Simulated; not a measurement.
Method: DFT PBE, scalar-relativistic, plane waves, PAW. Settings: cutoff 420 eV, Γ-centred meshes spaced at most about 0.3 Å⁻¹, and about 0.25 Å⁻¹ or finer for metals (2π included), Gaussian smearing. No spin polarisation.

Each guess is relaxed in cell and atoms at zero pressure, on a coarse mesh first where it starts far from rest and then on a converged one. The steps can't lower the symmetry of the start, but it can rise. Energies are static (0 K, no zero-point motion).

Two unrelaxed guesses for CsGeBr3:

A.

```
Cs Ge Br
1.0
     4.03799    2.33134    2.98999
    -4.03799    2.33134    2.98999
     0.00000   -4.66267    2.98999
Cs Ge Br
1 1 3
Direct
  0.03965 0.03965 0.03965
  0.53621 0.53621 0.53621
  0.46480 0.99455 0.46480
  0.46480 0.46480 0.99455
  0.99455 0.46480 0.46480
```

B.

```
Cs Ge Br
1.0
     5.22640    0.00000    0.00000
    -2.61320    4.52620    0.00000
     0.00000    0.00000    7.83366
Cs Ge Br
1 1 3
Direct
  0.00000 0.00000 0.00000
  0.00000 0.00000 0.50000
  0.50000 0.00000 0.50000
  0.00000 0.50000 0.50000
  0.50000 0.50000 0.50000
```

Question: Where do they end, and which end is lower?

Answer: A ends lower, by 0.95 eV/atom. A: R3m at 33.8 Å³/atom → R3m at 38.3 Å³/atom; B: P6/mmm at 37.1 Å³/atom → P6/mmm at 47.2 Å³/atom. The shortest distance is 2.57 Å (Ge–Br) in the end of A and 3.17 Å (Ge–Br and Br–Br) in the end of B. End of A. Conventional cell: a = 8.033 Å, c = 10.286 Å. Cs has 12 Br at 4.02–4.23 Å; Ge has 3 Br at 2.57 Å and 3 Br at 3.22 Å; around Br lie 1 Ge at 2.57 Å, 1 Ge at 3.22 Å, 2 Br at 3.83 Å, 4 Cs at 4.02–4.23 Å and 6 Br at 4.14–4.21 Å. End of B. Conventional cell: a = 6.348 Å, c = 6.758 Å. Cs has 2 Ge at 3.38 Å; Ge is surrounded by 6 Br at 3.17 Å and 2 Cs at 3.38 Å; Br is surrounded by 4 Br at 3.17 Å and 2 Ge at 3.17 Å.

Ends held by symmetry can be saddle points.
